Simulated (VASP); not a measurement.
The system is Li6MgBr8.

```xyz
15
Lattice="0.0000 5.4592 5.4592 5.4592 0.0000 5.4592 5.4592 5.4592 0.0000" Properties=species:S:1:pos:R:3 pbc="T T T"
Li    2.7296    0.0000    2.7296
Li    0.0000    2.7296    2.7296
Li    5.4592    2.7296    2.7296
Li    2.7296    5.4592    2.7296
Li    2.7296    2.7296    0.0000
Li    2.7296    2.7296    5.4592
Mg    0.0000    0.0000    0.0000
Br    2.7296    2.7296    2.7296
Br    8.1888    8.1888    8.1888
Br    5.4592    2.6693    5.4592
Br    8.2492    5.4592    5.4592
Br    2.6693    5.4592    5.4592
Br    5.4592    5.4592    8.2492
Br    5.4592    5.4592    2.6693
Br    5.4592    8.2492    5.4592
```

The cell comes from a database or a generator and needn't be the stable form of this composition.

Base run:

- Program: VASP 6.6.1
- Functional: PBE
- Potentials or basis: VASP PAW PBE potentials, release 64 (Li_sv, Mg, Br)
- Cutoff: 520 eV
- k mesh: 5 × 5 × 5
- Occupations: fermi-dirac, width 0.02 eV
- Spin: no spin polarisation

Its results: band gap on the k mesh 4.77 eV, direct; largest force 0.023 eV/Å.

The run is repeated on the same cell with these changes: functional from PBE to r2SCAN; further incar settings from LREAL = Auto; ALGO = Fast; EDIFF = 1e-08; NBANDS = 51 to LREAL = Auto; ALGO = Normal; EDIFF = 1e-08; NBANDS = 51. What comes out?

Band gap on the k mesh 5.59 eV, direct; largest force 0.028 eV/Å.

Caveats: an odd mesh through Γ misses points on the zone boundary, where band edges often lie; the PAW data sets were made with another functional, which shifts forces and pressure a little (some runs).

Cost: of two timed runs behind this (inputs of 15 atoms), the shorter took 8.5 min of wall time and the longer 20 min, on one MPI rank of AMD EPYC 9R45 (Zen 5). Launch command: `mpirun -np 1 vasp_std > vasp.out`. The hosts were shared with other jobs, which can slow a run.
